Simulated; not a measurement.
The system is LuAs.

```
Lu As
1.0
     0.00000    2.83819    2.83819
     2.83819    0.00000    2.83819
     2.83819    2.83819    0.00000
Lu As
1 1
Direct
  0.50000 0.50000 0.50000
  0.00000 0.00000 0.00000
```

The cell is a database's computed one.

Base run:

```yaml
Program: an electronic-structure code
Functional: LDA
Potentials_or_basis: all-electron LAPW, relativistic spinors
Cutoff: 245 eV
Density_cutoff: 978 eV
Basis_error_allowed: 0.001 eV/atom
k_mesh: 6 × 6 × 6
Occupations: fermi-dirac, width 0.05 eV
Spin: spin-orbit coupling, no magnetisation
```

Its results: pressure -5.8 GPa.

The run is repeated on the same cell with these changes: functional from LDA to PBEsol. What comes out?

Pressure -3.1 GPa.

PBEsol binds less tightly than LDA, so the same cell stands under more pressure.

Caveats: the k mesh is thin for a metal, which can move the energy by tens of meV per atom.

Not every run made on this cell is shown here.

Run times: of two timed runs behind this (inputs of 2 atoms), the shorter took 30 s of wall time and the longer 87 s, on one thread of AMD EPYC 9R45 (Zen 5) or Intel Xeon Platinum 8259CL (Skylake/Cascade Lake). The hosts were shared, so the times are rough. The program was a development build.
